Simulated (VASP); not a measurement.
# AlGaN2 (P3m1) in VASP: a series of runs

One crystal, AlGaN2, is run at these levels: LDA; tasks: evGW0 quasiparticle levels, dielectric tensor, G0W0 quasiparticle levels.

All numbers are computed with VASP 6.6.1; they aren't measurements. Logs are shortened: lines on timing, memory, paths and dates and some standing lists are left out, and cuts for length are marked.

### Step 1. The crystal as given

Symmetry: P3m1, No. 156, trigonal system. The conventional cell has a = 3.145 Å, b = 3.145 Å, c = 5.097 Å, α = 90.00°, β = 90.00°, γ = 120.00°. Ga (site symmetry 3m) is surrounded by 4 N at 1.93 to 1.96 Å. Al (site symmetry 3m) has 4 N at 1.89 to 1.90 Å as nearest neighbours. Around N (site symmetry 3m) lie 1 Al at 1.89 Å and 3 Ga at 1.93 Å. N (site symmetry 3m) is surrounded by 3 Al at 1.90 Å and 1 Ga at 1.96 Å.

The cell comes from a database or a generator and needn't be the stable form of this composition.

### Step 2. EvGW0 quasiparticle levels, LDA

The input, POSCAR:

```
AlGaN2
1.0
    3.1452826441      0.0000000000      0.0000000000
   -1.5726413220      2.7238946718      0.0000000000
    0.0000000000      0.0000000000      5.0968937300
Ga Al N
1 1 2
Direct
    0.6666666667      0.3333333333      0.4971742100
    0.0000000000      0.0000000000      0.9992637700
    0.0000000000      0.0000000000      0.6281583900
    0.6666666667      0.3333333333      0.1118036400
```

The input, INCAR.step1:

```
  PREC = Accurate
  ENCUT = 500
  EDIFF = 1E-8
  ISMEAR = 0
  SIGMA = 0.01
  LREAL = False
  LASPH = True
  NELM = 60
  ALGO = Normal
  LWAVE = True
  LCHARG = False
  GGA = CA
  KPAR = 4
```

The input, INCAR.step2:

```
  PREC = Accurate
  ENCUT = 500
  EDIFF = 1E-8
  ISMEAR = 0
  SIGMA = 0.01
  LREAL = False
  LASPH = True
  NELM = 1
  ALGO = Exact
  LWAVE = True
  LCHARG = False
  GGA = CA
  NBANDS = 293
  LOPTICS = True
  ISTART = 1
  KPAR = 4
```

The input, INCAR.step3:

```
  PREC = Accurate
  ENCUT = 500
  EDIFF = 1E-8
  ISMEAR = 0
  SIGMA = 0.01
  LREAL = False
  LASPH = True
  ALGO = EVGW0
  LWAVE = False
  LCHARG = False
  GGA = CA
  NELMGW = 4
  NBANDS = 293
  ENCUTGW = 200
  NOMEGA = 50
  PRECFOCK = Fast
  ISTART = 1
  NBANDSGW = 21
  KPAR = 4
```

The input, KPOINTS:

```
Automatic mesh
0
Gamma
  6 6 4
```

Potentials or basis: VASP PAW LDA potentials, release 64 (Ga_d_GW, Al_GW, N_GW).

The run is started by

```
$ cat potpaw_LDA.64/Ga_d_GW/POTCAR potpaw_LDA.64/Al_GW/POTCAR potpaw_LDA.64/N_GW/POTCAR > POTCAR
$ cp INCAR.step1 INCAR
$ mpirun -np 4 vasp_std > vasp.out
$ cp INCAR.step2 INCAR
$ mpirun -np 4 vasp_std > vasp.out
$ cp INCAR.step3 INCAR
$ mpirun -np 4 vasp_std > vasp.out
```

OUTCAR:

```text
PREC = Accurate
   ENCUT = 500
   EDIFF = 1E-8
   ISMEAR = 0
   LREAL = False
   LASPH = True
   GGA = CA
   NELMGW = 4
   ENCUTGW = 200
   PRECFOCK = Fast
   ISTART = 1

 ion  position               nearest neighbor table
   1  0.667  0.333  0.497-   3 1.93   3 1.93   3 1.93   4 1.96
   2  0.000  0.000  0.999-   3 1.89   4 1.90   4 1.90   4 1.90
   3  0.000  0.000  0.628-   2 1.89   1 1.93   1 1.93   1 1.93
   4  0.667  0.333  0.112-   2 1.90   2 1.90   2 1.90   1 1.96

  LATTYP: Found a hexagonal cell.
 ALAT       =     3.1452826441
 C/A-ratio  =     1.6204883016

  Lattice vectors:

 A1 = (   3.1452826441,   0.0000000000,   0.0000000000)
 A2 = (  -1.5726413220,   2.7238946718,   0.0000000000)
 A3 = (   0.0000000000,   0.0000000000,   5.0968937300)

Analysis of symmetry for initial positions (statically):
=====================================================================
 Subroutine PRICEL returns:
 Original cell was already a primitive cell.

 Routine SETGRP: Setting up the symmetry group for a
 hexagonal supercell.

 Subroutine GETGRP returns: Found  6 space group operations
 (whereof  6 operations were pure point group operations)
 out of a pool of 24 trial point group operations.

The static configuration has the point symmetry C_3v.

Analysis of symmetry for dynamics (positions and initial velocities):
=====================================================================
 Subroutine PRICEL returns:
 Original cell was already a primitive cell.

 Routine SETGRP: Setting up the symmetry group for a
 hexagonal supercell.

 Subroutine GETGRP returns: Found  6 space group operations
 (whereof  6 operations were pure point group operations)
 out of a pool of 24 trial point group operations.

The dynamic configuration has the point symmetry C_3v.

 Subroutine INISYM returns: Found  6 space group operations
 (whereof  6 operations are pure point group operations),
 and found     1 'primitive' translations

----------------------------------------------------------------------------------------

                                     Primitive cell

  volume of cell :      43.6672

  direct lattice vectors                    reciprocal lattice vectors
     3.145282644  0.000000000  0.000000000     0.317936451  0.183560695  0.000000000
    -1.572641322  2.723894672  0.000000000     0.000000000  0.367121391  0.000000000
     0.000000000  0.000000000  5.096893730     0.000000000  0.000000000  0.196197930

  length of vectors
     3.145282644  3.145282644  5.096893730     0.367121391  0.367121391  0.196197930

  position of ions in fractional coordinates (direct lattice)
     0.666666667  0.333333333  0.497174210
     0.000000000  0.000000000  0.999263770
     0.000000000  0.000000000  0.628158390
     0.666666667  0.333333333  0.111803640

  ion indices of the primitive-cell ions
   primitive index   ion index
                 1           1
                 2           2
                 3           3
                 4           4

----------------------------------------------------------------------------------------

 KPOINTS: Automatic mesh

Automatic generation of k-mesh.
 Grid dimensions read from file:
 generate k-points for:    6    6    4

 Generating k-lattice:

  Cartesian coordinates                     Fractional coordinates (reciprocal lattice)
     0.052989408  0.030593449  0.000000000     0.166666667  0.000000000  0.000000000
     0.000000000  0.061186898  0.000000000     0.000000000  0.166666667  0.000000000
     0.000000000  0.000000000  0.049049483     0.000000000  0.000000000  0.250000000

  Length of vectors
     0.061186898  0.061186898  0.049049483

  Shift w.r.t. Gamma in fractional coordinates (k-lattice)
     0.000000000  0.000000000  0.000000000

 Subroutine IBZKPT returns following result:
 ===========================================

 Found     24 irreducible k-points:

 Following reciprocal coordinates:
            Coordinates               Weight
  0.000000  0.000000  0.000000      1.000000
  0.166667 -0.000000  0.000000      6.000000
  0.333333 -0.000000  0.000000      6.000000
  0.500000  0.000000  0.000000      3.000000
  0.166667  0.166667  0.000000      6.000000
  0.333333  0.166667  0.000000     12.000000
[... 16 lines left out ...]
  0.333333  0.166667  0.500000     12.000000
  0.333333  0.333333  0.500000      2.000000
   k-points           NKPTS =     24   k-points in BZ     NKDIM =    144   number of bands    NBANDS=    293
   number of dos      NEDOS =    301   number of ions     NIONS =      4
   total plane-waves  NPLWV =  23040
   dimension x,y,z NGX =    24 NGY =   24 NGZ =   40
   dimension x,y,z NGXF=    48 NGYF=   48 NGZF=   80
   ions per type =               1   1   2
   NGX,Y,Z   is equivalent  to a cutoff of  12.69, 12.69, 13.05 a.u.
   NGXF,Y,Z  is equivalent  to a cutoff of  25.37, 25.37, 26.09 a.u.
 SYSTEM =  unknown system
   PREC   = accura    normal or accurate (medium, high low for compatibility)
   ISTART =      1    job   : 0-new  1-cont  2-samecut
   ICHARG =      0    charge: 1-file 2-atom 10-const
   ISPIN  =      1    spin polarized calculation?
   LNONCOLLINEAR =      F non collinear calculations
   LSORBIT =      F    spin-orbit coupling
   LASPH  =      T    aspherical Exc in radial PAW
   ENCUT  =  500.0 eV  36.75 Ry    6.06 a.u.   5.73  5.73  9.29*2*pi/ulx,y,z
   NELM   =     60;   NELMIN=  2; NELMDL=  0     # of ELM steps
   EDIFF  = 0.1E-07   stopping-criterion for ELM
   LREAL  =      F    real-space projection
   EDIFFG = 0.1E-06   stopping-criterion for IOM
   NSW    =      0    number of steps for IOM
   IBRION =     -1    ionic relax: 0-MD 1-quasi-New 2-CG
   NFREE  =      0    steps in history (QN), initial steepest desc. (CG)
   ISIF   =      0    stress and relaxation
   ISYM   =      3    0-nonsym 1-usesym 2-fastsym
   POTIM  = 0.5000    time-step for ionic-motion
   TEBEG  =    0.0;   TEEND  =   0.0 temperature during run
   PSTRESS=    0.0 pullay stress
   NELECT =      26.0000    total number of electrons
   NUPDOWN=      -1.0000    fix difference up-down
   EMIN   =  10.00;   EMAX   =-10.00  energy-range for DOS
   EFERMI =   0.00;   METHOD = LEGACY
   ISMEAR =     0;   SIGMA  =   0.01  broadening in eV -4-tet -1-fermi 0-gaus
   EFERMI_NEDOS =   21; number of points for ismear=-14 and -15
   IALGO  =     38    algorithm
   IMIX   =      4    mixing-type and parameters
     AMIX     =   0.40;   BMIX     =  1.00
     AMIX_MAG =   1.60;   BMIX_MAG =  1.00
  volume/ion in A,a.u.               =      10.92        73.67
  Fermi-wavevector in a.u.,A,eV,Ry     =   1.377254  2.602633 25.807925  1.896829
  Thomas-Fermi vector in A             =   2.502424
   LORBIT       =      0    0 simple, 1 ext, 2 COOP (PROOUT), +10 PAW based schemes
   GGA     = CA    functional components
   LHFCALC =     T    Hartree Fock is set to
   PRECFOCK=fast      Normal, Fast or Accurate (Low or Medium for compatibility)
   ENCUT4O =  -1.0   cutoff for four orbital integrals eV
   NKREDX  =     1    reduce k-point grid by
   NKREDY  =     1    reduce k-point grid by
   NKREDZ  =     1    reduce k-point grid by
   AEXX    =    1.0000 exact exchange contribution
   HFSCREEN=    0.0000 screening length (either q_TF or 0.3 A-1)
   HFSCREENC=   0.0000 screening length for correlation (either q_TF or 0.3 A-1)
   ENCUTFOCK=  -1.0 apply spherical cutoff to Coloumb kernel
   IVDW    =     0    specifies the selected vdW correction
   LEPSILON=     F    determine dielectric tensor
   LRPA    =     F    only Hartree local field effects (RPA)
   LRPAFORCE           =     F    calculate RPA forces
   ENCUTGW             = 200.0    cutoff for response function in eV
   ENCUTGWSOFT         = 160.0    soft cutoff for Coulomb kernel in GW response function in eV
   ENCUTLF             =  -1.0    cutoff for local field effects
   NELMGW              =     4    number of iterations in solving QP/BSE equation
   NELMHF              =     1    number of iterations in the inner HF iteration
   NKREDLFX            =     1    NKREDLFY  =   1   NKREDLFZ  =   1
 non-spin polarized calculation
 Gauss-broadening in eV      SIGMA  =   0.01
  energy-cutoff  :      500.00
  volume of cell :       43.67
 maximum number of plane-waves:      1128
 NGX is ok and might be reduce to    24
  NGX = 14; NGY = 14; NGZ = 24
   NGX = 11   NGY = 11   NGZ = 19
 maximum number of plane-waves:       300

 QP shifts <psi_nk| G(iteration)W_0 |psi_nk>: iteration 1
 for sc-GW calculations column KS-energies equals QP-energies in previous step
 and V_xc(KS)=  KS-energies - (<T + V_ion + V_H > + <T+V_H+V_ion>^1  + <V_x>^1)

 k-point   1 :       0.0000    0.0000    0.0000
  band No.  KS-energies  QP-energies   sigma(KS)   V_xc(KS)     V^pw_x(r,r')   Z            occupation Imag(sigma)

      1     -10.5254     -11.8667     -16.7616     -14.7968     -24.5063       0.6827       2.0000       1.0689
      2      -9.3261     -11.3650     -21.4756     -18.6236     -30.0326       0.7149       2.0000       0.5991
      3      -8.3175     -11.0193     -25.3914     -21.7186     -34.8377       0.7356       2.0000       0.1877
      4      -8.3175     -11.0193     -25.3914     -21.7186     -34.8377       0.7356       2.0000       0.1877
      5      -8.0494     -10.8479     -25.7313     -21.9673     -35.1543       0.7435       2.0000       0.1389
      6      -8.0494     -10.8479     -25.7313     -21.9673     -35.1543       0.7435       2.0000       0.1389
[... 13 lines left out ...]
     20      17.0753      18.2393     -10.2178     -11.6941      -4.7622       0.7885       0.0000      -0.1440
     21      17.0753      18.2393     -10.2178     -11.6941      -4.7622       0.7885       0.0000      -0.1440

 k-point   2 :       0.1667   -0.0000    0.0000
  band No.  KS-energies  QP-energies   sigma(KS)   V_xc(KS)     V^pw_x(r,r')   Z            occupation Imag(sigma)

      1     -10.2354     -11.6389     -17.2839     -15.2542     -25.0657       0.6915       2.0000       1.0161
      2      -9.2453     -11.3304     -21.7363     -18.8319     -30.3473       0.7179       2.0000       0.5756
      3      -8.2685     -10.9804     -25.4609     -21.7802     -34.9234       0.7368       2.0000       0.1876
      4      -8.2551     -10.9217     -25.1030     -21.4815     -34.4606       0.7363       2.0000       0.2047
      5      -8.0828     -10.8564     -25.5999     -21.8567     -34.9968       0.7410       2.0000       0.1466
      6      -8.0499     -10.8446     -25.7238     -21.9608     -35.1449       0.7427       2.0000       0.1382
[... 13 lines left out ...]
     20      16.9235      17.9847      -9.9996     -11.3453      -4.6298       0.7886       0.0000      -0.1418
     21      17.3971      18.5018     -10.0314     -11.4407      -4.5090       0.7839       0.0000      -0.1759
[... 1810 lines left out ...]
      1     -12.0975     -12.1294     -19.8272       7.6843     -28.1489       0.7032       2.0000       0.8378
      2     -11.7599     -11.7913     -21.5634       9.7594     -30.2399       0.7133       2.0000       0.6701
      3     -11.7082     -11.7451     -25.4401      13.6818     -35.0504       0.7367       2.0000       0.2202
      4     -11.7659     -11.8074     -25.2622      13.4400     -34.6561       0.7365       2.0000       0.1793
      5     -11.6673     -11.7081     -25.6866      13.9641     -35.1877       0.7391       2.0000       0.1466
      6     -10.9714     -11.0034     -23.6638      12.6488     -32.7442       0.7343       2.0000       0.4119
[... 13 lines left out ...]
     20      17.9099      17.9124     -11.6481      29.5613      -5.9378       0.7706       0.0000      -0.1796
     21      20.0597      20.0631     -11.3201      31.3843      -4.9642       0.7566       0.0000      -0.2952

 k-point   4 :       0.5000    0.0000    0.0000
  band No. old QP-enery  QP-energies   sigma(KS)   T+V_ion+V_H  V^pw_x(r,r')   Z            occupation Imag(sigma)

      1     -12.2395     -12.2735     -21.4454       9.1576     -30.1871       0.7048       2.0000       0.6744
      2     -11.6509     -11.6822     -21.9783      10.2835     -30.7315       0.7142       2.0000       0.6214
      3     -11.7991     -11.8410     -25.2635      13.4075     -34.6507       0.7358       2.0000       0.1731
      4     -11.7062     -11.7436     -25.4698      13.7129     -35.0626       0.7380       2.0000       0.2111
      5     -11.6250     -11.6647     -25.7320      14.0534     -35.2691       0.7413       2.0000       0.1533
      6     -10.0598     -10.0877     -22.3503      12.2524     -30.9020       0.7322       2.0000       0.5873
      7      -9.0324      -9.0585     -21.4954      12.4274     -29.6069       0.7325       2.0000       0.5996
      8      -2.3474      -2.3588     -15.0274      12.6642     -19.0737       0.7265       2.0000       0.1579
      9      -0.9643      -0.9746     -15.6010      14.6228     -19.3869       0.7374       2.0000       0.1006
     10      -0.0602      -0.0694     -15.6673      15.5949     -19.1034       0.7483       2.0000       0.0788
     11       1.3981       1.3900     -16.6383      18.0257     -19.8276       0.7613       2.0000       0.0543
     12       1.8397       1.8322     -16.2133      18.0431     -19.1413       0.7675       2.0000       0.0478
     13       3.1543       3.1472     -17.8121      20.9571     -20.6942       0.7715       2.0000       0.0429
     14      11.0636      11.0648      -9.5805      20.6456      -5.2727       0.8192       0.0000      -0.0826
     15      11.7038
```

Wall time 62 min (4 MPI ranks of Intel Xeon Platinum 8488C (Sapphire Rapids), shared host); peak memory 1.4 GiB.

What came out:

* Band gap on the k mesh, mean-field level: 2.90 eV, direct
* Quasiparticle gap: 4.60 eV
* Least direct quasiparticle gap: 4.60 eV

Quasiparticle gap after each update of the energies (eV): 4.35, 4.56, 4.60, 4.60

Caveat: bands, screening cutoff and mesh are small and nothing is extrapolated, so the quasiparticle values aren't converged.

(Continued in part 2 of 2.)
